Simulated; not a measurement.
Runs of the program on CuO. Symmetry: Cccm, No. 66, orthorhombic system. The conventional cell has a = 3.982 Å, b = 4.307 Å, c = 5.156 Å, α = 90.00°, β = 90.00°, γ = 90.00°. Cu (site symmetry 2/m) has 4 O at 1.95 Å as nearest neighbours. O (site symmetry 222) has 4 Cu at 1.95 Å as nearest neighbours. Measurements of this composition are mostly on another form, of space group No. 15.

| level | U | cutoff (eV) | hubbard projectors | double counting | gap on the mesh (eV) | pressure (GPa) | relaxed volume (Å³/atom) |
| --- | --- | --- | --- | --- | --- | --- | --- |
| PBEsol+U | Cu d U = 3 eV | 420 | ortho-atomic (the default) | fll (the default) | none | 0.0 | 10.76 |
| BLYP | - | 420 | - | - | none | 0.0 | 11.65 |
| PBEsol | - | 420 | - | - | none | 0.0 | (c) |
| PBEsol+U | Cu d U = 6 eV | 420 | ortho-atomic (the default) | fll (the default) | none | 0.0 | (b) |
| LDA | - | 420 | - | - | none | 0.0 | 10.27 |
| r2SCAN | - | 500 | - | - | none | 0.0 | 10.73 |
| PBEsol+U | Cu d U = 2 eV | 420 | ortho-atomic (the default) | fll (the default) | none | 0.0 | 10.73 |
| PBEsol+U | Cu d U = 8 eV | 420 | ortho-atomic (the default) | fll (the default) | none | 0.0 | 10.99 |
| RPBE | - | 420 | - | - | none | 0.0 | 11.61 |
| PBEsol+U | Cu d U = 1 eV | 420 | ortho-atomic (the default) | fll (the default) | none | 0.0 | (a) |
| PBEsol+U | Cu d U = 4 eV | 420 | ortho-atomic (the default) | fll (the default) | none | 0.0 | 10.80 |

Alike in all rows: task relaxation of cell and atoms; potentials or basis built-in PAW; no spin polarisation; cell relaxed; k mesh 9 × 9 × 5; smearing fermi-dirac 0.05 eV.

Task: Fill in the values left out.

Result: (a) 10.69; (b) 10.89; (c) 10.67.

Caveats: the plane-wave basis is chosen anew once the cell has moved, so the energies of steps on either side of that aren't comparable; the run has no spin polarisation; the PAW data sets come from PBE, with cores solved anew for the run's functional, which leaves a small shift of forces and pressure; U without spin polarisation on a metal has little footing (some runs); semilocal functionals often make such compounds metallic where correlation or magnetic order opens a gap, which also shifts bond lengths (some runs).

A gap of «none» marks a metal or a gap under the smearing width.

Runs at the PBE level aren't shown here.

Wall times with 4 atoms in the input: PBEsol cell relaxation, 89 s; BLYP cell relaxation, 1.7 min; LDA cell relaxation, 1.8 min; r2SCAN cell relaxation, 2 min; RPBE cell relaxation, 2.1 min; PBEsol+U cell relaxation (6 runs), 2 to 2.2 min each. They ran on 2 threads of Intel Xeon at 2.5 GHz (Skylake/Cascade Lake). Launch command: `dft run input.yaml --threads 2 --pin off --max-ram 5632MiB --backend cpu --events-out ev --progress --plain --runs-dir out`. This isn't a like-for-like benchmark. The hosts were shared, and the program was a development build.
